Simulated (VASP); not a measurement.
**TiS2 (strained measured structure): one PBE single-point calculation in two programs**

```cif
data_structure
_symmetry_space_group_name_H-M 'P 1'
_symmetry_Int_Tables_number 1
_cell_length_a 3.4115
_cell_length_b 3.4638
_cell_length_c 5.7407
_cell_angle_alpha 90.000
_cell_angle_beta 90.000
_cell_angle_gamma 121.526
_cell_volume 57.82
loop_
_atom_site_label
_atom_site_type_symbol
_atom_site_fract_x
_atom_site_fract_y
_atom_site_fract_z
_atom_site_occupancy
Ti1 Ti 0.00000 0.00000 0.00000 1
S1 S 0.32970 0.66647 0.24488 1
S2 S 0.67030 0.33353 0.75512 1
```

Datasets and cutoffs are each program's own. VASP's cell holds 24 valence electrons and the unnamed code's 24. The unnamed code's stress includes a Pulay correction; VASP's doesn't.

Cutoffs: 520 eV in VASP, 420 eV in the unnamed code. k meshes: 12×12×4 and 12×12×4.

```tsv
	VASP	unnamed code
gap between bands v and c	-0.24 eV (bands overlap: a metal)	-0.24 eV (bands overlap: a metal)
least direct gap	0.22 eV	0.22 eV
pressure	1.5 GPa	1.6 GPa
largest force	0.11 eV/Å	0.11 eV/Å
```

Band v is the last that the valence electrons fill when counted band by band, and c is the next. Levels in eV from the top of v, the unnamed code:

| point | v−1 | v | c | c+1 |
| --- | --- | --- | --- | --- |
| Γ | -0.23 | 0.00 | 0.22 | 0.39 |
| M | -2.62 | -1.95 | 0.06 | 1.36 |
| K | -2.68 | -2.53 | 0.94 | 1.56 |
| A | -0.37 | -0.15 | 0.20 | 0.37 |
| L | -1.67 | -1.42 | -0.15 | 1.36 |
| H | -2.43 | -2.33 | 0.96 | 1.30 |

VASP:

```json
{"point": "Γ", "v−1": "-0.23", "v": "0.00", "c": "0.22", "c+1": "0.38"}
{"point": "M", "v−1": "-2.63", "v": "-1.95", "c": "0.05", "c+1": "1.35"}
{"point": "K", "v−1": "-2.69", "v": "-2.53", "c": "0.94", "c+1": "1.55"}
{"point": "A", "v−1": "-0.37", "v": "-0.15", "c": "0.20", "c+1": "0.37"}
{"point": "L", "v−1": "-1.66", "v": "-1.44", "c": "-0.16", "c+1": "1.35"}
{"point": "H", "v−1": "-2.44", "v": "-2.34", "c": "0.96", "c+1": "1.29"}
```

Forces (eV/Å), VASP:

```
atom      Fx     Fy      Fz
  Ti   0.000  0.000   0.000
   S  -0.011  0.000   0.111
   S   0.011  0.000  -0.111
```

unnamed code:

```csv
atom,Fx,Fy,Fz
Ti,0.000,0.000,0.000
S,-0.010,-0.001,0.105
S,0.010,0.001,-0.105
```

The PBE single point behind this (3 atoms in its input) needed 5 min of wall time on one MPI rank of Intel Xeon Platinum 8488C. Launch command: `mpirun -np 1 vasp_std`. The host was shared with other jobs.
